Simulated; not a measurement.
## BeF2: the gap from level to level

A database entry relaxed whole under r2SCAN at zero pressure (P6_222, No. 180):

```yaml
crystal:
  lattice:
    - [4.86374, 0.00000, 0.00000]
    - [-2.43187, 4.21212, 0.00000]
    - [0.00000, 0.00000, 5.33043]
  atoms:
    - { symbol: Be, position: [0.50000, 0.00000, 0.00000] }
    - { symbol: Be, position: [0.50000, 0.50000, 0.33333] }
    - { symbol: Be, position: [0.00000, 0.50000, 0.66667] }
    - { symbol: F, position: [0.20933, 0.41866, 0.50000] }
    - { symbol: F, position: [0.79067, 0.20933, 0.83333] }
    - { symbol: F, position: [0.58134, 0.79067, 0.16667] }
    - { symbol: F, position: [0.79067, 0.58134, 0.50000] }
    - { symbol: F, position: [0.20933, 0.79067, 0.83333] }
    - { symbol: F, position: [0.41866, 0.20933, 0.16667] }
```

Its volume is 12.13 Å³ an atom, -2.4 % against the entry's 12.43, a cell as deposited in COD (1972).

Single points on this cell with plane-wave PAW DFT (r2SCAN 500 eV, hybrids 420 eV; fermi-dirac occupations of width 0.020 eV; no moments): r2SCAN on a 6×6×6 Γ-centred mesh; HSE06 on a 6×6×2 Γ-centred mesh; PBE0 on a 6×6×2 Γ-centred mesh.

What does each level give for gap and charges?

The runs give:

```
 level  gap (eV), or kind  pressure (GPa)  Bader charge of Be (e)  Bader charge of F (e)
r2SCAN               8.96             0.0                   +1.79                  -0.90
 HSE06              10.43             0.4                   +1.79                  -0.89
  PBE0              11.21             0.4                   +1.79                  -0.89
```

Under r2SCAN the gap is 8.96 eV, over mesh and band path. HSE06 moves it by +1.47 eV and PBE0 by +2.25 eV; PBE0 keeps its exact exchange at long range, which widens the gap over HSE06's by 0.78 eV on their common mesh.

Caveats: the relaxation kept the start's symmetry; HSE06 is read on its mesh and at the zone's corners, PBE0 on its mesh alone; hybrid pressures are good to a few tenths of a GPa; pressure is positive in compression.

Run times: 4 timed runs behind this (inputs of 9 atoms) took 16 to 84 s of wall time each, on 4 threads of AMD EPYC 9R14 (Zen 4). Launch command: `dft run input.yaml --threads 4 --pin off --max-ram 10240MiB --backend cpu --events-out ev --progress --plain --runs-dir out`. The hosts were shared with other jobs. The program was a development build.
